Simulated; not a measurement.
## Ni3Ge (Pm-3m): electronic heat capacity and spin susceptibility from the density of states

Theory: DFT PBE, scalar-relativistic, plane waves, PAW.

Plane waves to 420 eV, a k mesh through Γ of 12×12×12 on the computed 4-atom cell and Gaussian smearing (0.10 eV); no spin polarisation.

Relaxed cell: Pm-3m, a = 3.578 Å, b = 3.578 Å, c = 3.578 Å, α = 90.00°, β = 90.00°, γ = 90.00°, 4 atoms in the primitive cell. Whether it is the stable form of this composition wasn't checked.

The density of states at the Fermi level is 2.771 states/eV in the cell of 4 atoms (1 formula unit; both spins, tetrahedra on a 18×18×18 mesh).

**Question.** What Sommerfeld coefficient and Pauli susceptibility does this give?

**Answer.** Per formula unit N(E_F) = 2.771 states/eV. γ = (π²/3) k_B² N(E_F) N_A = 2.357 mJ/(mol K²) per state/eV, so γ = 6.5 mJ/(mol K²), a mole of formula units. χ_P = μ_B² N(E_F) N_A = 3.23×10⁻⁵ emu/mol per state/eV gives 9.0×10⁻⁵ emu/mol. This is the bare band result: a measured γ of the same phase is as a rule larger by a factor 1 + λ from phonons and spin fluctuations, the spin part of χ is larger by the Stoner factor, and a measured χ also holds orbital and core terms. N(E_F) at one energy is sensitive to the mesh where the density of states has sharp peaks.

A ferromagnetic start lost its moments in a first run, so spin was left out; other magnetic orders weren't tried.

Run time: a run of the PBE single point behind this (4 atoms in its input) took 55 s of wall time on one thread of Arm Neoverse V1. Launch command: `dft run input.yaml --threads 1 --pin off --max-ram 2560MiB --backend cpu --events-out ev --progress --plain --runs-dir out`. The host was shared with other jobs. The program was a development build.
